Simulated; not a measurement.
# Compressing Ti3AlC2: a fit and a missing row

Ti3AlC2, P6_3/mmc, a = 3.050 Å, c = 18.503 Å. The structure is a COD entry; whether it is the stable form wasn't checked. The program: PBEsol, PAW, 420 eV, Γ-centred 12×12×2 mesh on 12 atoms, Gaussian smearing 0.10 eV; no spin polarisation. Shape and atoms are relaxed at each volume; pressure is positive in compression.

| V (Å³/atom) | P (GPa) |
| --- | --- |
| 11.680 | ? |
| 12.053 | 5.45 |
| 12.426 | 0.00 |
| 12.799 | -4.61 |
| 13.171 | -8.49 |

Task: Take V0 = 12.426 Å³/atom, fit the third-order Birch–Murnaghan form to the other rows, and predict the missing pressure.

Result: With the Eulerian strain f = ½[(V0/V)^(2/3) − 1] and y = P/[3f(1 + 2f)^(5/2)], the form is the line y = B0 + 1.5 B0 (B0′ − 4) f. Rows (f, y): 0.01026, 168.3; -0.00976, 165.4; -0.01904, 163.8. Means f = -0.006180, y = 165.83; Σ(Δf)² = 0.0004485, ΣΔfΔy = 0.06825; the slope is their ratio. y = 166.8 + 152.2 f GPa, so B0 = 166.8 GPa and B0′ = 4 + 2 × (152.2)/(3 × 166.8) = 4.61. At V = 11.680, f = 0.02107, y = 170.01 and P = 11.91 GPa. The run gave 11.84 GPa, so the fit is 0.07 GPa too high, a small miss on the scale of the series. The form still works here, 33 % of the fitted range beyond its end.

Wall time of the runs with 12 atoms in the input, where recorded: PBEsol cell relaxation, 19 s on 2 threads of AMD EPYC 9R45 (Zen 5); PBEsol fixed-volume relaxation (7 runs), 15 to 22 s each on 4 threads of Intel Xeon 6975P-C (Granite Rapids). The times give a sense of scale, and aren't a controlled comparison. The hosts were shared with other jobs. The program was a development build.
